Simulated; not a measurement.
VRu:

```
Ru V
1.0
     2.99000    0.00000    0.00000
     0.00000    2.99000    0.00000
     0.00000    0.00000    2.99000
Ru V
1 1
Direct
  0.00000 0.00000 0.00000
  0.50000 0.50000 0.50000
```

Base run:

```yaml
Program: an electronic-structure code
Functional: PBEsol
Potentials_or_basis: built-in PAW
Cutoff: "420 eV (not typed: the program's choice for these potentials)"
k_mesh: 8 × 8 × 8
Occupations: fermi-dirac, width 0.05 eV
Spin: collinear spin, ferromagnetic start
Starting_moments: "[1.2666666667, 2.5333333333] μB"
Fixed_moment: 3.8 μB
```

Its results: pressure 19.4 GPa; site moments Ru +1.22; V +1.91 μB.

The run is repeated on the same cell with these changes: fixed moment from 3.8 μB to 1.5 μB; moments at the start from [1.27, 2.53] to [0.5, 1.0]. What comes out?

Pressure -0.6 GPa; site moments Ru +0.08; V +1.18 μB.

Caveats: the total moment is fixed, so each spin has its own Fermi level; the PAW data sets come from PBE, with cores solved anew for the run's functional, which leaves a small shift of forces and pressure; the thresholds are loose for stress.

Time and hardware: of two timed runs behind this (PBEsol single point; inputs of 2 atoms), the shorter took 0.66 s of wall time and the longer 0.68 s, on 2 threads of AMD EPYC 9R45 (Zen 5). The hosts were shared with other jobs. The program was a development build.
